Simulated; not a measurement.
TiAu: band structure with LDA

Crystal: TiAu.

```xyz
2
Lattice="2.9865 0.0000 0.0000 -1.4932 2.5864 0.0000 0.0000 0.0000 4.5540" Properties=species:S:1:pos:R:3 pbc="T T T"
Au    0.0000    1.7242    2.2770
Ti    0.0000    0.0000    0.0000
```

Measurements of this composition are mostly on another form, of space group No. 51.

- Program: an electronic-structure code
- Task: band structure
- Functional: LDA
- Potentials or basis: all-electron LAPW, scalar-relativistic
- Cutoff: 237 eV (chosen from the basis error)
- Basis error allowed: 0.001 eV/atom
- k mesh: 10 × 10 × 6
- Occupations: fermi-dirac, width 0.05 eV
- Spin: no spin polarisation

```yaml
Pressure: -11.4 GPa
Band_gap_along_the_path: none (metal or under the smearing width)
```

Stress tensor (GPa, compression positive):
```
-10.95   0.00   0.00
  0.00 -10.95   0.00
  0.00   0.00 -12.19
```

Levels at the corners of the path, in eV from the Fermi level:
| point | band 25 | band 26 | band 27 | band 28 | band 29 | band 30 | band 31 | band 32 |
| --- | --- | --- | --- | --- | --- | --- | --- | --- |
| Γ | -3.72 | -3.72 | -0.94 | 0.14 | 0.79 | 0.79 | 2.17 | 2.17 |
| M | -2.55 | -2.20 | -0.67 | -0.44 | 0.63 | 2.20 | 3.09 | 4.12 |
| K | -4.78 | -0.23 | -0.18 | -0.06 | 1.09 | 1.58 | 2.97 | 4.21 |
| Γ | -3.72 | -3.72 | -0.94 | 0.14 | 0.79 | 0.79 | 2.17 | 2.17 |
| A | -4.66 | -3.76 | -3.76 | -0.16 | 1.06 | 1.06 | 2.15 | 2.15 |
| L | -2.56 | -1.49 | -1.20 | 0.50 | 0.83 | 1.33 | 2.60 | 3.10 |
| H | -4.73 | -0.62 | -0.59 | -0.27 | 0.34 | 2.06 | 4.13 | 5.05 |
| A | -4.66 | -3.76 | -3.76 | -0.16 | 1.06 | 1.06 | 2.15 | 2.15 |

Run time: 40 s on 1 thread of Arm Neoverse V2 (shared host), peak memory 0.35 GiB.

Caveat: spin-orbit coupling is left out, which moves the levels of the heavy elements.
